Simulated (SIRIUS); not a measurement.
# NbC (Niobocarbide) (Fm-3m) in SIRIUS: convergence with gk cutoff

Aim: find how far gk cutoff must go before the results for NbC (Niobocarbide) settle, at LDA. This setting moves, with any that are tied to it; all else stays.

All numbers are computed with SIRIUS 7.12.0; they aren't measurements. Logs are shortened: lines on timing, memory, paths and dates and some standing lists are left out, and cuts for length are marked. The log counts tension as positive stress, the text compression.

## Step 1: Starting point

Symmetry: Fm-3m, No. 225, cubic system. The conventional cell has a = 4.469 Å, b = 4.469 Å, c = 4.469 Å, α = 90.00°, β = 90.00°, γ = 90.00°. Nb (site symmetry m-3m) has 6 C at 2.23 Å as nearest neighbours. C (site symmetry m-3m) has 6 Nb at 2.23 Å as nearest neighbours.

## Step 2: With gk cutoff 2.34 1/bohr

sirius.json reads:

```json
{
  "control": {
    "processing_unit": "cpu",
    "std_evp_solver_name": "lapack",
    "gen_evp_solver_name": "lapack",
    "verbosity": 2,
    "print_forces": true,
    "ortho_rf": true,
    "use_second_variation": true,
    "rmt_max": 3.0,
    "num_bands_to_print": 18,
    "save_wf": true
  },
  "parameters": {
    "electronic_structure_method": "full_potential_lapwlo",
    "xc_functionals": ["XC_LDA_X", "XC_LDA_C_PW"],
    "core_relativity": "dirac",
    "valence_relativity": "iora",
    "num_fv_states": 18,
    "smearing": "fermi_dirac",
    "smearing_width": 0.0018374661,
    "pw_cutoff": 20,
    "gk_cutoff": 2.34,
    "lmax_apw": 10,
    "lmax_rho": 8,
    "lmax_pot": 8,
    "num_mag_dims": 0,
    "auto_rmt": 0,
    "ngridk": [10, 10, 10],
    "shiftk": [0, 0, 0],
    "num_dft_iter": 80,
    "energy_tol": 1e-07,
    "density_tol": 1e-05,
    "use_symmetry": true
  },
  "settings": {"tol_ne": 1e-10},
  "iterative_solver": {"type": "exact"},
  "mixer": {"type": "anderson", "beta": 0.5, "max_history": 8},
  "unit_cell": {
    "lattice_vectors": [[0.0, 4.2226875118, 4.2226875118], [4.2226875118, 0.0, 4.2226875118], [4.2226875118, 4.2226875118, 0.0]],
    "atom_types": ["C", "Nb"],
    "atom_files": {"C": "C.json", "Nb": "Nb.json"},
    "atoms": {"C": [[0.5, 0.5, 0.5]], "Nb": [[0.0, 0.0, 0.0]]}
  }
}
```

C.json reads:

```json
{
  "name": "carbon",
  "symbol": "C",
  "number": 6,
  "mass": 12.0107,
  "rmin": 1e-06,
  "rmt": 1.6,
  "nrmt": 800,
  "rinf": 14.98,
  "core": "1s",
  "valence": [
    {"basis": [{"enu": 0.24, "dme": 0, "n": 0, "auto": 0}, {"enu": 0.24, "dme": 1, "n": 0, "auto": 0}]},
    {"l": 0, "n": 1, "basis": [{"enu": 0.239, "dme": 0, "n": 0, "auto": 0}]},
    {"l": 1, "n": 2, "basis": [{"enu": 0.34, "dme": 0, "n": 0, "auto": 0}]},
    {"l": 2, "n": 3, "basis": [{"enu": 0.34, "dme": 0, "n": 0, "auto": 0}]},
    {"l": 3, "n": 4, "basis": [{"enu": 0.34, "dme": 0, "n": 0, "auto": 0}]}
  ],
  "lo": [
    {"l": 0, "basis": [{"enu": 0.239, "dme": 0, "n": 0, "auto": 0}, {"enu": 0.239, "dme": 1, "n": 0, "auto": 0}]},
    {"l": 0, "basis": [{"enu": 0.239, "dme": 1, "n": 0, "auto": 0}, {"enu": 0.239, "dme": 2, "n": 0, "auto": 0}]},
    {
      "l": 0,
      "basis": [{"enu": 0.239, "dme": 0, "n": 0, "auto": 0}, {"enu": 4.9265, "dme": 0, "n": 0, "auto": 0}]
    },
    {"l": 1, "basis": [{"enu": 0.34, "dme": 0, "n": 0, "auto": 0}, {"enu": 0.34, "dme": 1, "n": 0, "auto": 0}]},
    {"l": 1, "basis": [{"enu": 0.34, "dme": 1, "n": 0, "auto": 0}, {"enu": 0.34, "dme": 2, "n": 0, "auto": 0}]},
    {"l": 1, "basis": [{"enu": 0.34, "dme": 0, "n": 0, "auto": 0}, {"enu": 5.7306, "dme": 0, "n": 0, "auto": 0}]},
    {"l": 2, "basis": [{"enu": 0.34, "dme": 0, "n": 0, "auto": 0}, {"enu": 0.34, "dme": 1, "n": 0, "auto": 0}]},
    {"l": 2, "basis": [{"enu": 0.34, "dme": 1, "n": 0, "auto": 0}, {"enu": 0.34, "dme": 2, "n": 0, "auto": 0}]},
    {"l": 2, "basis": [{"enu": 0.34, "dme": 0, "n": 0, "auto": 0}, {"enu": 6.4337, "dme": 0, "n": 0, "auto": 0}]},
    {"l": 3, "basis": [{"enu": 0.34, "dme": 0, "n": 0, "auto": 0}, {"enu": 0.34, "dme": 1, "n": 0, "auto": 0}]}
  ],
  "free_atom": [... radial grid and density of the free atom, the start of the SCF ...]
}
```

Nb.json reads:

```json
{
  "name": "niobium",
  "symbol": "Nb",
  "number": 41,
  "mass": 92.90638,
  "rmin": 1e-06,
  "rmt": 2.54,
  "nrmt": 800,
  "rinf": 17.91,
  "core": "1s2s2p3s3p3d",
  "valence": [
    {"basis": [{"enu": 0.24, "dme": 0, "n": 0, "auto": 0}, {"enu": 0.24, "dme": 1, "n": 0, "auto": 0}]},
    {"l": 0, "n": 1, "basis": [{"enu": 0.34, "dme": 0, "n": 0, "auto": 0}]},
    {"l": 1, "n": 2, "basis": [{"enu": 0.34, "dme": 0, "n": 0, "auto": 0}]},
    {"l": 2, "n": 3, "basis": [{"enu": 0.34, "dme": 0, "n": 0, "auto": 0}]},
    {"l": 3, "n": 4, "basis": [{"enu": 0.34, "dme": 0, "n": 0, "auto": 0}]}
  ],
  "lo": [
    {"l": 0, "basis": [{"enu": 0.34, "dme": 0, "n": 0, "auto": 0}, {"enu": 0.34, "dme": 1, "n": 0, "auto": 0}]},
    {
      "l": 0,
      "basis": [{"enu": -1.6846, "dme": 0, "n": 4, "auto": 1}, {"enu": -1.6846, "dme": 1, "n": 4, "auto": 1}]
    },
    {
      "l": 0,
      "basis": [{"enu": -1.6846, "dme": 1, "n": 4, "auto": 1}, {"enu": 0.34, "dme": 0, "n": 0, "auto": 0}]
    },
    {"l": 0, "basis": [{"enu": 0.34, "dme": 0, "n": 0, "auto": 0}, {"enu": 2.82, "dme": 0, "n": 0, "auto": 0}]},
    {"l": 1, "basis": [{"enu": 0.34, "dme": 0, "n": 0, "auto": 0}, {"enu": 0.34, "dme": 1, "n": 0, "auto": 0}]},
    {
      "l": 1,
      "basis": [{"enu": -0.8122, "dme": 0, "n": 4, "auto": 1}, {"enu": -0.8122, "dme": 1, "n": 4, "auto": 1}]
    },
    {
      "l": 1,
      "basis": [{"enu": -0.8122, "dme": 1, "n": 4, "auto": 1}, {"enu": 0.34, "dme": 0, "n": 0, "auto": 0}]
    },
    {"l": 1, "basis": [{"enu": 0.34, "dme": 0, "n": 0, "auto": 0}, {"enu": 3.192, "dme": 0, "n": 0, "auto": 0}]},
    {"l": 2, "basis": [{"enu": 0.34, "dme": 0, "n": 0, "auto": 0}, {"enu": 0.34, "dme": 1, "n": 0, "auto": 0}]},
    {"l": 2, "basis": [{"enu": 0.34, "dme": 1, "n": 0, "auto": 0}, {"enu": 0.34, "dme": 2, "n": 0, "auto": 0}]},
    {"l": 2, "basis": [{"enu": 0.34, "dme": 0, "n": 0, "auto": 0}, {"enu": 2.758, "dme": 0, "n": 0, "auto": 0}]},
    {"l": 3, "basis": [{"enu": 0.34, "dme": 0, "n": 0, "auto": 0}, {"enu": 0.34, "dme": 1, "n": 0, "auto": 0}]},
    {"l": 3, "basis": [{"enu": 0.34, "dme": 0, "n": 0, "auto": 0}, {"enu": 3.037, "dme": 0, "n": 0, "auto": 0}]}
  ],
  "free_atom": [... radial grid and density of the free atom, the start of the SCF ...]
}
```

sirius_start.json reads:

```json
{
  "control": {
    "processing_unit": "cpu",
    "std_evp_solver_name": "lapack",
    "gen_evp_solver_name": "lapack",
    "verbosity": 1,
    "print_forces": false,
    "ortho_rf": true,
    "use_second_variation": true,
    "rmt_max": 3.0,
    "num_bands_to_print": 18,
    "save_wf": false
  },
  "parameters": {
    "electronic_structure_method": "full_potential_lapwlo",
    "xc_functionals": ["XC_LDA_X", "XC_LDA_C_PW"],
    "core_relativity": "dirac",
    "valence_relativity": "iora",
    "num_fv_states": 18,
    "smearing": "fermi_dirac",
    "smearing_width": 0.0055123983,
    "pw_cutoff": 20,
    "gk_cutoff": 1.87,
    "lmax_apw": 10,
    "lmax_rho": 8,
    "lmax_pot": 8,
    "num_mag_dims": 0,
    "auto_rmt": 0,
    "ngridk": [4, 4, 4],
    "shiftk": [0, 0, 0],
    "num_dft_iter": 30,
    "energy_tol": 0.01,
    "density_tol": 0.05,
    "use_symmetry": true
  },
  "settings": {"tol_ne": 1e-10},
  "iterative_solver": {"type": "exact"},
  "mixer": {"type": "anderson", "beta": 0.5, "max_history": 8},
  "unit_cell": {
    "lattice_vectors": [[0.0, 4.2226875118, 4.2226875118], [4.2226875118, 0.0, 4.2226875118], [4.2226875118, 4.2226875118, 0.0]],
    "atom_types": ["C", "Nb"],
    "atom_files": {"C": "C.json", "Nb": "Nb.json"},
    "atoms": {"C": [[0.5, 0.5, 0.5]], "Nb": [[0.0, 0.0, 0.0]]}
  }
}
```

Potentials or basis: all-electron FP-LAPW, apw+lo standard.

Run with:

```console
OMP_NUM_THREADS=1 sirius.scf --input=sirius_start.json --output=start.json
OMP_NUM_THREADS=1 sirius.scf --input=sirius.json --output=output.json --task=1
```

Output:

```text
[info] SIRIUS version : 7.12.0
[info] number of MPI ranks           : 1
[info] MPI grid                      : 1 1
[info] maximum number of OMP threads : 1
[fft] FFT context for density and potential
[fft] =====================================
[fft]   plane wave cutoff                     : 20
[fft]   grid size                             : 45 45 45   total : 91125
[fft]   grid limits                           : -22 22   -22 22   -22 22
[fft]   number of G-vectors within the cutoff : 20179
[fft]   number of G-shells                    : 569
[fft] FFT context for coarse grid
[fft] =====================================
[fft]   plane wave cutoff                     : 4.68
[fft]   grid size                             : 12 12 12   total : 1728
[fft]   grid limits                           : -5 6   -5 6   -5 6
[fft]   number of G-vectors within the cutoff : 259
[fft]   number of G-shells                    : 16
[unit cell] lattice vectors
[unit cell]   a1 :       0.0000000000      4.2226875118      4.2226875118
[unit cell]   a2 :       4.2226875118      0.0000000000      4.2226875118
[unit cell]   a3 :       4.2226875118      4.2226875118      0.0000000000
[unit cell] reciprocal lattice vectors
[unit cell]   b1 :      -0.7439794313      0.7439794313      0.7439794313
[unit cell]   b2 :       0.7439794313     -0.7439794313      0.7439794313
[unit cell]   b3 :       0.7439794313      0.7439794313     -0.7439794313
[unit cell] unit cell volume :       150.59024063 [a.u.^3]
[unit cell] 1/sqrt(omega)    :         0.08148949
[unit cell] MT volume        :        85.79925785 (56.98%)
[unit cell] IT volume        :        64.79098278 (43.02%)
[unit cell] number of atom types : 2
[unit cell] type id : 0 symbol :  C mt_radius :   1.600000 num_atoms : 1
[unit cell] type id : 1 symbol : Nb mt_radius :   2.540000 num_atoms : 1
[unit cell] total number of atoms : 2
[unit cell] number of symmetry classes : 2
[unit cell] atom id  type id  class id             position                      vector_field
[unit cell] ------------------------------------------------------------------------------------------
[unit cell]      0        0        0      0.50000   0.50000   0.50000      0.00000   0.00000   0.00000
[unit cell]      1        1        1      0.00000   0.00000   0.00000      0.00000   0.00000   0.00000
[unit cell] atom id         position (Cartesian, a.u.)
[unit cell] ---------------------------------------------
[unit cell]      0       4.222688    4.222688    4.222688
[unit cell]      1       0.000000    0.000000    0.000000
[unit cell] class id : 0 atom id : 0
[unit cell] class id : 1 atom id : 1
[unit cell] minimum bond length:     4.222688
[... 355 lines left out ...]
[diagonalize] ik:   45   -1.651879   -0.784042   -0.780602   -0.772752   -0.000632    0.219699    0.250136    0.259457    0.459318    0.460728    0.521554    0.610564    0.613211    0.861688    0.903118    0.931731    1.020516    1.128986
[diagonalize] ik:   46   -1.651761   -0.784548   -0.779479   -0.774395   -0.008371    0.248207    0.251062    0.254788    0.440660    0.488049    0.518390    0.576890    0.611113    0.879011    0.901975    0.926971    1.044754    1.114949
[generate_core_charge_density] atom class : 0
[generate_core_charge_density]   n,l,k : 1 0 1  energy :          -9.25294085
[generate_core_charge_density] atom class : 1
[generate_core_charge_density]   n,l,k : 1 0 1  energy :        -689.42300805
[generate_core_charge_density]   n,l,k : 2 0 1  energy :         -96.03328892
[generate_core_charge_density]   n,l,k : 2 1 1  energy :         -88.15630219
[generate_core_charge_density]   n,l,k : 2 1 2  energy :         -84.64263601
[generate_core_charge_density]   n,l,k : 3 0 1  energy :         -15.59905113
[generate_core_charge_density]   n,l,k : 3 1 1  energy :         -12.63197546
[generate_core_charge_density]   n,l,k : 3 1 2  energy :         -12.06188790
[generate_core_charge_density]   n,l,k : 3 2 2  energy :          -6.80241868
[generate_core_charge_density]   n,l,k : 3 2 3  energy :          -6.69613829
[... 23 lines left out ...]
[find] valence_eval_sum               :      -5.89999694
[find] core_eval_sum                  :   -2275.51284279
[find] kinetic energy                 :    3986.30711867
[find] enuc                           :   -4666.13743604
[find] <rho|V^{XC}>                   :    -159.13771410
[find] <rho|E^{XC}>                   :    -120.09651072
[find] <mag|B^{XC}>                   :       0.00000000
[find] <rho|V^{H}>                    :   -6108.58224431
[find] smearing (-TS)                 :      -0.00010482
[find] SCF correction                 :       0.00005271
[find] Total energy                   :   -3854.21789753 (Ha),   -7708.43579507 (Ry)
[find] Free energy (E-TS)             :   -3854.21800236 (Ha),   -7708.43600471 (Ry)
[find] band gap (eV)                  :       0.00000000
[find] Efermi                         :       0.41618214
[find] iteration : 7, RMS (target) : 3.7322e-06 (1.0000e-05) , energy difference (target) : -4.9386e-09 (1.0000e-07)
[find] converged after 8 SCF iterations!
Warning in function "check_num_electrons" at src/density/density.cpp:1179
wrong number of electrons
  obtained value : 47
  target value : 47
  difference : 2.62478e-05
  total core leakage : 2.43489e-05
    atom class : 0, core leakage : 2.28618e-05
    atom class : 1, core leakage : 1.4871e-06
[find] Charges and magnetic moments
[find] --------------------------------------------------------------------------------
[find] atom      charge    core leakage
[find] --------------------------------------------------------------------------------
[find]    0    4.623222    2.286185e-05
[find]    1   39.264449    1.487098e-06
[find] total core leakage    : 2.43489448e-05
[find] interstitial charge   : 3.112303
[find] total charge          : 46.999974
[find] Energy
[find] --------------------------------------------------------------------------------
[find] valence_eval_sum               :      -5.89999694
[find] core_eval_sum                  :   -2275.51284279
[find] kinetic energy                 :    3986.30711867
[find] enuc                           :   -4666.13743604
[find] <rho|V^{XC}>                   :    -159.13771410
[find] <rho|E^{XC}>                   :    -120.09651072
[find] <mag|B^{XC}>                   :       0.00000000
[find] <rho|V^{H}>                    :   -6108.58224431
[find] smearing (-TS)                 :      -0.00010482
[find] SCF correction                 :       0.00005271
[find] Total energy                   :   -3854.21789753 (Ha),   -7708.43579507 (Ry)
[find] Free energy (E-TS)             :   -3854.21800236 (Ha),   -7708.43600471 (Ry)
[find] band gap (eV)                  :       0.00000000
[find] Efermi                         :       0.41618214
[ground_state]
[ground_state] ==== total Forces in Ha/bohr =====
[ground_state] atom:    0, force:       0.0000000      0.0000000      0.0000000
[ground_state] atom:    1, force:       0.0000000      0.0000000      0.0000000
[ground_state] ==== contribution from density =====
[ground_state] atom:    0, force:       0.0000000      0.0000000      0.0000000
[ground_state] atom:    1, force:       0.0000000      0.0000000      0.0000000
[ground_state] ==== contribution from Hartree potential =====
[ground_state] atom:    0, force:       0.0000000      0.0000000      0.0000000
[ground_state] atom:    1, force:       0.0000000      0.0000000      0.0000000
[ground_state] ==== contribution from IBS =====
[ground_state] atom:    0, force:       0.0000000      0.0000000      0.0000000
[ground_state] atom:    1, force:       0.0000000      0.0000000      0.0000000
```

Run time: 31 s. Hardware: 1 thread of Arm Neoverse V1, shared host; peak memory 0.33 GiB.

What came out:

- Free energy: -104878.6147 eV
- Band gap on the k mesh: none (metal or under the smearing width)
- All electrons inside the program's atomic spheres: Nb 39.26; C 4.62 (radii C 1.6, Nb 2.54 bohr)

(Part 1 of 3 ends here.)
